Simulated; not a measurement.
**How much do the gradients of Li2Se with phosphorus replacing Se depend on the method?**

Cell: a supercell of Li2Se (antifluorite type, Fm-3m) built from a Materials Project structure (computed, not necessarily an observed phase), with the ions relaxed around the defect (PBE).

```cif
data_Li16PSe7
_symmetry_space_group_name_H-M 'Fm-3m'
_symmetry_Int_Tables_number 225
_cell_length_a 11.9042
_cell_length_b 11.9042
_cell_length_c 11.9042
_cell_angle_alpha 90.000
_cell_angle_beta 90.000
_cell_angle_gamma 90.000
loop_
_atom_site_label
_atom_site_type_symbol
_atom_site_symmetry_multiplicity
_atom_site_Wyckoff_symbol
_atom_site_fract_x
_atom_site_fract_y
_atom_site_fract_z
Li1 Li 32 f 0.3731 0.3731 0.3731
Li4 Li 32 f 0.8812 0.6188 0.6188
P P 4 a 0.0000 0.0000 0.0000
Se18 Se 24 d 0.2500 0.2500 0.0000
Se24 Se 4 b 0.5000 0.5000 0.5000
```

One atom of each set is listed; the run and its k-mesh use a cell of 24 atoms with edges of 8.42, 8.42, 8.42 Å.

First run. The numbers come from a DFT calculation (PBE, plane waves and PAW, scalar-relativistic, 420 eV cutoff, Γ-centred 3×3×3 k-points, Fermi–Dirac smearing 0.01 eV, cell charge -1).

```
site  V_zz (10²¹ V/m²)     η
 Li4             -0.14  0.00
   P              0.00     –
Se18             -0.75  0.79
```

Second run. The same atoms and settings, except that the functional is r2SCAN and the cutoff is 500 eV.

Question: What does the second run give?

Answer: 

```tsv
site	V_zz	η	change of V_zz
Li4	-0.14	0.00	0.00
P	0.00	–	0.00
Se18	-0.82	0.61	-0.07
```

The largest change of V_zz is on Se18, from -0.75 to -0.82. In per cent, |V_zz| changes by +10 on Se (all sites that start above 0.5). Where |V_zz| stays above 0.1, η moves most on Se18, from 0.79 to 0.61. Other sites with |V_zz| of 0.02 or less aren't listed.

The defect repeats with the cell of 24 atoms, so it feels its images: sites between two images don't show the values beside a lone defect, and zeros or small values of η there can come from the images' arrangement. The relaxation keeps the site symmetry m-3m of the start, so the impurity can't leave its site; a start off the site could end lower. A uniform background compensates the cell's charge. With these PAW files V_zz is typically within 2 to 3 % of all-electron values, but misses above 10 % occur on Li.

Run times: of two timed runs behind this (inputs of 24 atoms), the shorter took 21 s of wall time and the longer 29 s, on one thread of AMD EPYC 9R45 (Zen 5). Launch command: `dft run input.yaml --threads 1 --pin off --max-ram 2560MiB --backend cpu --events-out ev --progress --plain --runs-dir out`. The hosts were shared, so the times are rough. The program was a development build.
